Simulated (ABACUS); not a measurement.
# BeS (F-43m) in ABACUS: a series of runs

Runs on BeS. Level: PBE. Tasks: single point.

Program: ABACUS 3.10.1. These are calculated values, not measurements. Logs are shortened: lines on timing, memory, paths and dates and some standing lists are left out, and cuts for length are marked.

### 1 Starting point

Symmetry: F-43m, No. 216, cubic system. Conventional cell: a = 4.850 Å, b = 4.850 Å, c = 4.850 Å, α = 90.00°, β = 90.00°, γ = 90.00°. S (site symmetry -43m) has 4 Be at 2.10 Å as nearest neighbours. Around Be (site symmetry -43m) lie 4 S at 2.10 Å.

### 2 Single point, PBE

Input file INPUT:

```
INPUT_PARAMETERS
suffix              BeS
calculation         scf
basis_type          lcao
pseudo_dir          ./
orbital_dir         ./
symmetry            1
dft_functional      pbe
ecutwfc             100
pseudo_rcut         10
nspin               1
nbands              9
ks_solver           genelpa
smearing_method     fd
smearing_sigma      0.00367493
scf_thr             1e-07
scf_nmax            100
mixing_type         broyden
mixing_beta         0.7
cal_force           1
cal_stress          1
out_mul             1
out_chg             1
out_pot             2
out_elf             1
```

Input file STRU:

```
ATOMIC_SPECIES
S 32.0600 S.upf
Be 9.0122 Be.upf

NUMERICAL_ORBITAL
S_confined-atom_7au_2s2p1d.orb
Be_confined-atom_7au_3s1p.orb

LATTICE_CONSTANT
1.8897261246

LATTICE_VECTORS
0.0000000000 2.4250000000 2.4250000000
2.4250000000 0.0000000000 2.4250000000
2.4250000000 2.4250000000 0.0000000000

ATOMIC_POSITIONS
Direct

S
0.0
1
0.7500000000 0.7500000000 0.7500000000 1 1 1

Be
0.0
1
0.0000000000 0.0000000000 0.0000000000 1 1 1
```

Input file KPT:

```
K_POINTS
0
Gamma
9 9 9 0 0 0
```

Potentials or basis: PseudoDojo NC SR 0.4.1 PBE standard, DZP LCAO (the cutoffs set its grid).

Run with:

```console
> OMP_NUM_THREADS=1 mpirun -np 4 abacus > log
```

running log:

```text
ABACUS v3.10.1

               Atomic-orbital Based Ab-initio Computation at UStc

 ------------------------------------------------------------------------------------

 READING GENERAL INFORMATION
                           global_out_dir = OUT.BeS/
                           global_in_card = INPUT
                               pseudo_dir = ./
                              orbital_dir = ./
                                    DSIZE = 4
                                    GSIZE = 1
[... 5 lines left out ...]

 READING ATOM TYPE 1
                               atom label = S
                      L=0, number of zeta = 2
                      L=1, number of zeta = 2
                      L=2, number of zeta = 1
             number of atom for this type = 1

 READING ATOM TYPE 2
                               atom label = Be
                      L=0, number of zeta = 3
                      L=1, number of zeta = 1
             number of atom for this type = 1

                        TOTAL ATOM NUMBER = 2
DIRECT COORDINATES
    atom                   x                   y                   z     mag                  vx                  vy                  vz
taud_S1            0.7500000000        0.7500000000        0.7500000000  0.0000        0.0000000000        0.0000000000        0.0000000000
taud_Be1            0.0000000000        0.0000000000        0.0000000000  0.0000        0.0000000000        0.0000000000        0.0000000000

                          Volume (Bohr^3) = 192.469
                             Volume (A^3) = 28.521

 Lattice vectors: (Cartesian coordinate: in unit of a_0)
                   +0              +2.425              +2.425
               +2.425                  +0              +2.425
               +2.425              +2.425                  +0
 Reciprocal vectors: (Cartesian coordinate: in unit of 2 pi/a_0)
            -0.206186           +0.206186           +0.206186
            +0.206186           -0.206186           +0.206186
            +0.206186           +0.206186           -0.206186
 The esolver type has been set to : ksdft_lcao

                PAO radial cut off (Bohr) = 10

 Read in pseudopotential file is S.upf
                     pseudopotential type = NC
          exchange-correlation functional = PBE
                 nonlocal core correction = 1
                        valence electrons = 6
                                     lmax = 2
                           number of zeta = 2
                     number of projectors = 6
                           L of projector = 0
[... 5 lines left out ...]
                PAO radial cut off (Bohr) = 10

 Read in pseudopotential file is Be.upf
                     pseudopotential type = NC
          exchange-correlation functional = PBE
                 nonlocal core correction = 0
                        valence electrons = 4
                                     lmax = 1
                           number of zeta = 2
                     number of projectors = 4
                           L of projector = 0
                           L of projector = 0
                           L of projector = 1
                           L of projector = 1
     initial pseudo atomic orbital number = 6

 SETUP THE ELECTRONS NUMBER
             electron number of element S = 6
       total electron number of element S = 6
            electron number of element Be = 4
      total electron number of element Be = 4
            AUTOSET number of electrons:  = 10
                           occupied bands = 5
                                   NLOCAL = 19
                                   NBANDS = 9
                                   NBANDS = 9
                                   NLOCAL = 19

%%%%%%%%%%%%%%%%%%%%%%%%%%%%%%%%%%%%%%%%%%%%%%%%%%%%%%%%%%%%%%%%%%%%%%%%%%%%%%%%%%%%%%%%%%%%%%%%%%%%%%%%%%
 Warning: the number of valence electrons in pseudopotential > 2 for Be: [He] 2s2
 Pseudopotentials with additional electrons can yield (more) accurate outcomes, but may be less efficient.
 If you're confident that your chosen pseudopotential is appropriate, you can safely ignore this warning.
%%%%%%%%%%%%%%%%%%%%%%%%%%%%%%%%%%%%%%%%%%%%%%%%%%%%%%%%%%%%%%%%%%%%%%%%%%%%%%%%%%%%%%%%%%%%%%%%%%%%%%%%%%

 SETUP THE PLANE WAVE BASIS
 energy cutoff for charge/potential (unit:Ry) = 400
            fft grid for charge/potential = [ 45, 45, 45 ]
                        fft grid division = [ 3, 3, 3 ]
        big fft grid for charge/potential = [ 15, 15, 15 ]
                                     nbxx = 900
                                     nrxx = 24300

 SETUP PLANE WAVES FOR CHARGE/POTENTIAL
                    number of plane waves = 26133
                         number of sticks = 1159

 PARALLEL PW FOR CHARGE/POTENTIAL
     PROC   COLUMNS(POT)             PW
        1            289           6531
        2            290           6534
        3            290           6534
        4            290           6534
 --------------- sum -------------------
        4           1159          26133
                            number of |g| = 285
                                  max |g| = 36.1781
                                  min |g| = 0.127537

----------- Double Check Mixing Parameters Begin ------------
mixing_type: broyden
mixing_beta: 0.7
mixing_gg0: 1
mixing_gg0_min: 0.1
mixing_ndim: 8
[... 26 lines left out ...]
                   SPACE GROUP OPERATIONS = 24
                                       C2 = 3
                                       C3 = 8
                                       C4 = 0
                                       C6 = 0
                                       S1 = 6
                                       S3 = 0
                                       S4 = 6
                                       S6 = 0
                              POINT GROUP = T_d
                                       C2 = 3
                                       C3 = 8
                                       C4 = 0
                                       C6 = 0
                                       S1 = 6
                                       S3 = 0
                                       S4 = 6
                                       S6 = 0
               POINT GROUP IN SPACE GROUP = T_d

 SETUP K-POINTS
                                    nspin = 1
                   Input type of k points = Monkhorst-Pack(Gamma)
                                   nkstot = 729
                       right hand lattice = 1
(for reciprocal lattice: )
                             BRAVAIS TYPE = 2
                     BRAVAIS LATTICE NAME = 02. Cubic I (body-centered)
                                    ibrav = 2
                       right hand lattice = 1
(for k-lattice: )
                             BRAVAIS TYPE = 2
                     BRAVAIS LATTICE NAME = 02. Cubic I (body-centered)
                                    ibrav = 2
                       right hand lattice = 1
                        ROTATION MATRICES = 48
                               nkstot_ibz = 35
K-POINTS REDUCTION ACCORDING TO SYMMETRY
     IBZ    DIRECT_X    DIRECT_Y    DIRECT_Z  WEIGHT  ibz2bz
       1  0.00000000  0.00000000  0.00000000  0.0014       0
       2  0.11111111  0.11111111  0.11111111  0.0110       1
       3  0.22222222  0.22222222  0.22222222  0.0110       2
       4  0.33333333  0.33333333  0.33333333  0.0110       3
       5  0.44444444  0.44444444  0.44444444  0.0110       4
       6  0.11111111  0.11111111  0.00000000  0.0082      10
[... 22 lines left out ...]
      29  0.44444444  0.33333333  0.11111111  0.0329     112
      30 -0.44444444  0.44444444  0.22222222  0.0658     113
[... 5 further k points ...]

                               nkstot now = 35
[... K-POINTS DIRECT COORDINATES: 35 rows ...]

           k-point number in this process = 35
       minimum distributed K point number = 35
[... stars of the k points ...]

[... K-POINTS CARTESIAN COORDINATES: 35 rows ...]

[... K-POINTS DIRECT COORDINATES: 35 rows ...]

 SETUP PLANE WAVES FOR WAVE FUNCTIONS
     energy cutoff for wavefunc (unit:Ry) = 100
              fft grid for wave functions = [ 45, 45, 45 ]
                    number of plane waves = 4285
                         number of sticks = 349

 PARALLEL PW FOR WAVE FUNCTIONS
     PROC   COLUMNS(POT)             PW
        1             88           1073
        2             87           1070
        3             87           1072
        4             87           1070
 --------------- sum -------------------
        4            349           4285

 SET NONLOCAL PSEUDOPOTENTIAL PROJECTORS
 SET NONLOCAL PSEUDOPOTENTIAL PROJECTORS
 max number of nonlocal projetors among all species is 6

 -------------------------------------------
 SELF-CONSISTENT
 -------------------------------------------

 SETUP SEARCHING RADIUS FOR PROGRAM TO SEARCH ADJACENT ATOMS
                  longest orb rcut (Bohr) = 7
   longest nonlocal projector rcut (Bohr) = 1.66
                     search radius (Bohr) = 17.3
              searching radius is (Bohr)) = 17.3
         searching radius unit is (Bohr)) = 1.89
                         PeriodicBoundary = 1
                        Radius(unit:lat0) = 9.17
                                   glayer = [ 5, 5, 5 ]
                             glayer_minus = [ 4, 4, 4 ]

Find the coordinate range of the input atom(unit:lat0).
                                  min_tau = [ -19.4, -19.4, -19.4 ]
                                  max_tau = [ 23, 23, 23 ]
                                BoxNumber = [ 9, 9, 9 ]

 SETUP EXTENDED REAL SPACE GRID FOR GRID INTEGRATION
                          real space grid = [ 45, 45, 45 ]
                 big cell numbers in grid = [ 15, 15, 15 ]
             meshcell numbers in big cell = [ 3, 3, 3 ]
                        extended fft grid = [ 20, 20, 20 ]
                dimension of extened grid = [ 56, 56, 56 ]
                            UnitCellTotal = 125
              Atom number in sub-FFT-grid = 2
    Local orbitals number in sub-FFT-grid = 19
                                ParaV.nnr = 7438
                                 init_chg = atomic

 LCAO ALGORITHM --------------- ION=   1  ELEC=   1--------------------------------

 Density error is 0.0845558035607
----------------------------------------------------------
     Energy           Rydberg                 eV
----------------------------------------------------------
 E_KohnSham     -50.1065178763       -681.7341500564
 E_Harris       -49.7695297023       -677.1491907316
 E_Fermi        0.5252783280         7.1467782973
----------------------------------------------------------
[... 80 lines left out ...]
 Density error is 2.48131349666e-08
----------------------------------------------------------
     Energy           Rydberg                 eV
----------------------------------------------------------
 E_KohnSham     -50.1100844112       -681.7826752540
 E_KS(sigma->0) -50.1100844112       -681.7826752540
 E_Harris       -50.1100843495       -681.7826744134
 E_band         -13.5540938122       -184.4129070729
 E_one_elec     -16.1216209671       -219.3459061487
 E_Hartree      7.4932942496         101.9514985857
 E_xc           -11.2689298986       -153.3216569842
 E_Ewald        -30.2128277951       -411.0666107068
 E_entropy(-TS) -0.0000000000        -0.0000000000
 E_descf        0.0000000000         0.0000000000
 E_exx          0.0000000000         0.0000000000
 E_Fermi        0.5600553451         7.6199438892
----------------------------------------------------------

 charge density convergence is achieved
 final etot is -681.78267525 eV
 EFERMI = 7.6199438892 eV
The vacuum level is 8.0236825175 eV

 STATE ENERGY(eV) AND OCCUPATIONS    NSPIN == 1
 1/35 kpoint (Cartesian) = 0.0000 0.0000 0.0000 (831 pws)
       1       -93.8472     0.00274348
       2       -8.15825     0.00274348
       3        5.63214     0.00274348
       4        5.63214     0.00274348
       5        5.63214     0.00274348
       6        11.1633    4.58033e-34
       7        11.1633    4.58033e-34
       8        11.1633    4.58033e-34
       9        11.8244    8.30024e-40
[... 45 lines left out ...]
 6/35 kpoint (Cartesian) = 0.0000 0.0000 0.045819 (818 pws)
       1       -93.8472      0.0164609
       2       -7.96961      0.0164609
       3        4.82777      0.0164609
       4        5.13675      0.0164609
       5        5.13675      0.0164609
       6        10.8208    2.59545e-30
       7        11.9470    4.28875e-40
       8        11.9470    4.28875e-40
       9        12.7383    5.74257e-47

[... levels at 29 further k points ...]

 correction force for each atom along direction 1 is 0.0630714
 correction force for each atom along direction 2 is 0.0236839
 correction force for each atom along direction 3 is 0.0307827
------------------------------------------------------------------------------------------
 TOTAL-FORCE (eV/Angstrom)
------------------------------------------------------------------------------------------
                        S1         0.0000000000         0.0000000000         0.0000000000
                       Be1         0.0000000000         0.0000000000         0.0000000000
------------------------------------------------------------------------------------------

----------------------------------------------------------------
 TOTAL-STRESS (KBAR)
----------------------------------------------------------------
        38.2815571485        -0.0000000000        -0.0000000000
         0.0000000000        38.2815571485         0.0000000000
         0.0000000000         0.0000000000        38.2815571485
----------------------------------------------------------------
 TOTAL-PRESSURE: 38.281557 KBAR

 --------------------------------------------
 !FINAL_ETOT_IS -681.7826752539524477 eV
 --------------------------------------------
```

It took 10 s on 4 MPI ranks of Intel Xeon at 2.50GHz (Skylake/Cascade Lake), shared host; peak memory 0.36 GiB.

Results:

* Free energy: -681.7827 eV
* Pressure: 3.8 GPa
* Band gap on the k mesh: 3.68 eV, indirect (least direct gap 5.53 eV)
* Mulliken charges: S -0.42; Be +0.42 e

Caveat: the atomic orbitals were generated for these runs and aren't a published set; Mulliken charges move with the basis; an odd mesh through Γ misses points on the zone boundary, where band edges often lie; the basis of atomic orbitals isn't converged, which shifts pressures, moduli and gaps.

### 3 Single point, PBE (atoms moved at random, drawn with an rms of 0.05 Å)

INPUT: that of step 2 with these lines changed.

```diff
@@ -22,4 +22 @@
 out_mul             1
-out_chg             1
-out_pot             2
-out_elf             1
```

STRU: that of step 2 with these lines changed.

```diff
@@ -22,3 +22,3 @@
 1
-0.7500000000 0.7500000000 0.7500000000 1 1 1
+0.7546250000 0.7595160000 0.7327580000 1 1 1
 
@@ -27,2 +27,2 @@
 1
-0.0000000000 0.0000000000 0.0000000000 1 1 1
+-0.0024890000 -0.0094740000 0.0016710000 1 1 1
```

KPT is that of step 2.

Potentials or basis: PseudoDojo NC SR 0.4.1 PBE standard, DZP LCAO (the cutoffs set its grid).

Run with:

```console
> OMP_NUM_THREADS=1 mpirun -np 4 abacus > log
```

It took 17 s on 4 MPI ranks of Intel Xeon at 2.50GHz (Skylake/Cascade Lake), shared host; peak memory 0.4 GiB.

It converged, with:

```
Free energy            : -681.7600 eV
Pressure               : 4.1 GPa
Largest force          : 0.656 eV/Å
Band gap on the k mesh : 3.42 eV, indirect (least direct gap 5.22 eV)
Mulliken charges       : S -0.42; Be +0.42 e
```

Forces on the atoms (eV/Å):
```
S    0.061  0.271 -0.594
Be  -0.061 -0.271  0.594
```

Stress tensor (GPa, compression positive):
```
 4.19  2.08 -0.95
 2.08  4.14 -0.23
-0.95 -0.23  3.97
```

Levels at points of the mesh, in eV from the valence-band top:
| k point | band 3 | band 4 | band 5 | band 6 | band 7 | band 8 |
| --- | --- | --- | --- | --- | --- | --- |
| (0.00, 0.00, 0.00) | -0.49 | -0.22 | 0.00 | 5.22 | 5.28 | 5.43 |

Caveat: the atomic orbitals were generated for these runs and aren't a published set; Mulliken charges move with the basis; an odd mesh through Γ misses points on the zone boundary, where band edges often lie; the basis of atomic orbitals isn't converged, which shifts pressures, moduli and gaps.

### 4 Single point, PBE

INPUT is that of step 3.

Input file STRU:

```
ATOMIC_SPECIES
S 32.0600 S.upf
Be 9.0122 Be.upf

NUMERICAL_ORBITAL
S_confined-atom_7au_3s3p2d1f.orb
Be_confined-atom_7au_4s2p1d.orb

LATTICE_CONSTANT
1.8897261246

LATTICE_VECTORS
0.0000000000 2.4250000000 2.4250000000
2.4250000000 0.0000000000 2.4250000000
2.4250000000 2.4250000000 0.0000000000

ATOMIC_POSITIONS
Direct

S
0.0
1
0.7500000000 0.7500000000 0.7500000000 1 1 1

Be
0.0
1
0.0000000000 0.0000000000 0.0000000000 1 1 1
```

KPT is that of step 3.

Potentials or basis: PseudoDojo NC SR 0.4.1 PBE standard, TZDP LCAO (the cutoffs set its grid).

Run with:

```console
> OMP_NUM_THREADS=1 mpirun -np 4 abacus > log
```

It took 20 s on 4 MPI ranks of Intel Xeon at 2.50GHz (Skylake/Cascade Lake), shared host; peak memory 0.44 GiB.

The run converged. Its results:

* Free energy: -682.1171 eV
* Pressure: 2.4 GPa
* Band gap on the k mesh: 3.21 eV, indirect (least direct gap 5.68 eV)
* Mulliken charges: S +0.46; Be -0.46 e

Levels at points of the mesh, in eV from the valence-band top:
```
           k point  band 3  band 4  band 5  band 6  band 7  band 8
(0.00, 0.00, 0.00)    0.00    0.00    0.00    5.68    5.68    5.68
```

Caveat: the atomic orbitals were generated for these runs and aren't a published set; Mulliken charges move with the basis; an odd mesh through Γ misses points on the zone boundary, where band edges often lie; the basis of atomic orbitals isn't converged, which shifts pressures, moduli and gaps.

### 5 Overview

| potentials or basis | cell | gap on the mesh (eV) | pressure (GPa) |
| --- | --- | --- | --- |
| PseudoDojo NC SR 0.4.1 PBE standard, DZP LCAO (the cutoffs set its grid) | as given | 3.68 | 3.8 |
| PseudoDojo NC SR 0.4.1 PBE standard, DZP LCAO (the cutoffs set its grid) | atoms moved at random, drawn with an rms of 0.05 Å | 3.42 | 4.1 |
| PseudoDojo NC SR 0.4.1 PBE standard, TZDP LCAO (the cutoffs set its grid) | as given | 3.21 | 2.4 |

Alike in all rows: task single point; level PBE; no spin polarisation; k mesh 9 × 9 × 9; cutoff (eV) 1361; smearing fermi-dirac 0.05 eV.

Caveats: the atomic orbitals were generated for these runs and aren't a published set; an odd mesh through Γ misses points on the zone boundary, where band edges often lie; the basis of atomic orbitals isn't converged, which shifts pressures, moduli and gaps.

Total energies depend on the potentials used, so only differences within one code and one set of settings carry meaning.
